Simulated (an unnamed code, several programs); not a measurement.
LuCuTe2 (P-3m1) from a database structure, relaxed with r2SCAN in the unnamed code (plane waves, PAW): it is trigonal, P-3m1 (No. 164); conventional cell a = 4.193 Å, c = 6.633 Å, 25.25 Å³ an atom. Lu is surrounded by 6 Te at 3.01 Å; Cu is surrounded by 6 Te at 2.86 Å; Te is surrounded by 3 Cu at 2.86 Å and 3 Lu at 3.01 Å. The cell was then scaled with its shape and fractional coordinates held, which makes it stiffer than a relaxed compression. No spin polarisation and no zero-point or thermal motion.

| V (Å³/atom) | E (meV/atom) |
| --- | --- |
| 23.737 | 20.07 |
| 24.494 | 4.75 |
| 25.252 | 0.00 |
| 26.767 | 16.28 |

Problem. Pass a cubic E = c₀ + c₁u + c₂u² + c₃u³, with u = V − 25.062 Å³, through these points.

Solution. c₀ = 0.28, c₁ = -3.006, c₂ = 8.245, c₃ = -0.5734 (meV and Å³).

Problem. Where is the minimum, and what bulk modulus follows?

Solution. dE/du = 0 at u = +0.186, so V₀ = 25.25 Å³. B = V₀ d²E/dV² = 25.25 × (2c₂ + 6c₃u) = 25.25 × 15.851 = 400 meV/Å³, and 1 meV/Å³ is 0.16022 GPa: 64 GPa. A third-order Birch-Murnaghan fit to all five points gives 25.25 Å³ and 64 GPa.

Problem. Predict the energy and the pressure at the withheld volume, 26.009 Å³.

Solution. With u = +0.947: E ≈ 4.34 meV and P = −dE/dV ≈ -1.77 GPa. The run gives 4.28 meV and, from its stress, -1.76 GPa.

Timing: 5 of the runs behind this (r2SCAN single point; inputs of 4 atoms) took 8.8 to 11 s of wall time each (median 10 s), on 2 threads of Arm Neoverse V2. Launch command: `dft run input.yaml --threads 2 --pin off --max-ram 2764MiB --backend cpu --events-out ev --progress --plain --runs-dir out`. The hosts were shared with other jobs. The unnamed code was a development build.
